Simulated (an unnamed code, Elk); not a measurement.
ZrRu: Fourier components of the all-electron density

```xyz
2
Lattice="3.2500 0.0000 0.0000 0.0000 3.2500 0.0000 0.0000 0.0000 3.2500" Properties=species:S:1:pos:R:3 pbc="T T T"
Zr    1.6250    1.6250    1.6250
Ru    0.0000    0.0000    0.0000
```

Atoms are numbered in the order listed.

The cell is COD entry 1539013, as deposited and not checked against the literature; nothing was relaxed.

Theory: Elk 11.2.3 with local patches, DFT, PBE, all-electron APW+lo, Dirac cores, scalar-relativistic bands.

Numerical set-up: a Γ-centred 9×9×9 k mesh, Fermi–Dirac smearing of 0.0816 eV, R·Kmax = 8 on the mean sphere radius, lmax = 10, no spin polarisation; the unnamed code's LAPW agrees with Elk's plain run of this crystal in finding no gap (where the two part, Elk's levels and gaps are left out).

|F| is in electrons for the cell listed above (2 atoms), for atoms at rest (no thermal factor, no anomalous dispersion); h k l refer to that cell's reciprocal vectors, one member of each set of equal d and |F|.

```
  h k l  count   d (Å)  sin θ/λ (1/Å)  F modulus (e)
  1 0 0      6  3.2500          0.154              ?
 0 1 -1     12  2.2981          0.218          64.30
 1 1 -1      8  1.8764          0.266              ?
  2 0 0      6  1.6250          0.308          56.16
  1 0 2     24  1.4534          0.344           2.40
  1 1 2     24  1.3268          0.377          51.11
 0 2 -2     12  1.1490          0.435          47.31
 1 2 -2     24  1.0833          0.462           2.03
  0 3 0      6  1.0833          0.462           1.86
 3 0 -1     24  1.0277          0.487          44.27
  3 1 1     24  0.9799          0.510           1.83
 2 -2 2      8  0.9382          0.533              ?
  2 3 0     24  0.9014          0.555           1.79
1 -2 -3     48  0.8686          0.576          40.16
  0 4 0      6  0.8125          0.615          38.34
2 -2 -3     24  0.7882          0.634           1.81
  4 0 1     24  0.7882          0.634           1.68
 4 1 -1     24  0.7660          0.653          36.96
  3 3 0     12  0.7660          0.653          37.05
  3 3 1     24  0.7456          0.671           1.81
```

Problem. Fill in the row 1 0 0.

Solution. |F| = 4.11 e.

Problem. Fill in the row 2 -2 2.

Solution. |F| = 42.15 e.

Problem. Fill in the row 1 1 -1.

Solution. |F| = 2.88 e.

Problem. What is F(000)?

Solution. The number of electrons in the cell, 84.

Wall time with 2 atoms in the input: unnamed code, 49 s on one thread of Intel Xeon Platinum 8488C (Sapphire Rapids). The hosts were shared, and the unnamed code was a development build.
